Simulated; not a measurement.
Straining VSe2

The calculation used DFT PBEsol, scalar-relativistic, plane waves, PAW. Run with 420 eV cutoff, 15×15×8 k-mesh, Gaussian smearing of 0.10 eV, no spin polarisation.

Starting point, cell and atoms relaxed:

```xyz
3
Lattice="3.2752 0.0000 0.0000 -1.6376 2.8364 0.0000 0.0000 0.0000 6.1470" Properties=species:S:1:pos:R:3 pbc="T T T"
V     0.0000    0.0000    0.0000
Se    0.0000    1.8909    1.5694
Se    1.6376    0.9455    4.5776
```

Deformation: biaxial strain in the a-b plane, with the length and tilt of c and the atoms relaxed, all within the symmetry that the strain leaves. Energies are extrapolated to zero smearing.

A cell with an odd number of electrons and no spin polarisation is a metal by construction and may be lower with spin.

| strain (%) | ΔE (meV/atom) | a (Å) | b (Å) | c (Å) |
| --- | --- | --- | --- | --- |
| -4.0 | 34.1 | 3.144 | 3.144 | 6.497 |
| -2.0 | 8.0 | 3.210 | 3.210 | 6.306 |
| +0.0 | 0.0 | 3.275 | 3.275 | 6.147 |
| +2.0 | 7.8 | 3.341 | 3.341 | 6.021 |
| +4.0 | 29.5 | 3.406 | 3.406 | 5.878 |
| +6.0 | 62.6 | 3.472 | 3.472 | 5.779 |

Question: What stiffness (1/V) d²E/dε² at zero strain does a cubic fit over all points give?

Answer: A cubic fit gives (1/V) d²E/dε² = 335 GPa at zero strain (twice the biaxial modulus).

Question: How does the free axis c answer a small strain?

Answer: Between the innermost points its strain is -1.16 times the applied one.

1 further run of this set didn't finish or converge.

Wall times with 3 atoms in the input, where recorded: PBEsol single point, 24 s; PBEsol cell relaxation (5 runs), 71 s to 2.6 min each. They ran on one thread (processor not recorded). This isn't a like-for-like benchmark. The program was a development build.
